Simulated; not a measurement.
Below is a relaxed structure of YN. It was relaxed at this level from a Materials Project cell.

Level of theory: DFT PBE, scalar-relativistic, plane waves, PAW. Cutoff 420 eV, Γ-centred mesh, Gaussian smearing, no spin polarisation.

```
Y N
1.0
     4.02761    0.00000    0.00000
    -2.01380    3.48801    0.00000
     0.00000    0.00000    4.91610
Y N
2 2
Direct
  0.33333 0.66667 0.75000
  0.66667 0.33333 0.25000
  0.33333 0.66667 0.25000
  0.66667 0.33333 0.75000
```

Energies over the elements count from the elements' standard structures at the same level (N₂ as a molecule), with no fitted energy shifts.

Q: Find its symmetry and describe it.

A: P6_3/mmc (No. 194). Conventional cell: a = 4.028 Å, c = 4.916 Å. Y is surrounded by 5 N at 2.33–2.46 Å; N is surrounded by 5 Y at 2.33–2.46 Å.

Q: How far does it lie from the elements in energy?

A: −1.611 eV/atom.

Q: Is it a metal?

A: No, the gap on the 12×12×6 mesh is 0.73 eV.

The last run used a 12×12×6 mesh (in the run's order of axes) for its 4-atom cell and Gaussian smearing of 0.02 eV. Kohn–Sham gaps at this level usually fall short of measured ones. Symmetry constrained the relaxation, so the result can be a saddle point. Another cell of YN relaxed alike, in Fm-3m (a cell as deposited in COD), lies 88 meV/atom lower, so this cell isn't the stable form at this level.

Wall time of the runs, where recorded: PBE single point (4 atoms), 3.6 s; PBE cell relaxation (2 runs, 2 to 4 atoms), 24 to 59 s each. They ran on one thread of AMD EPYC 7571. Launch command: `dft run input.yaml --threads 1 --pin off --max-ram 2560MiB --backend cpu --events-out ev --progress --plain --runs-dir out`. Each time covers all that its run computed. The hosts were shared, so the times are rough. The program was a development build.
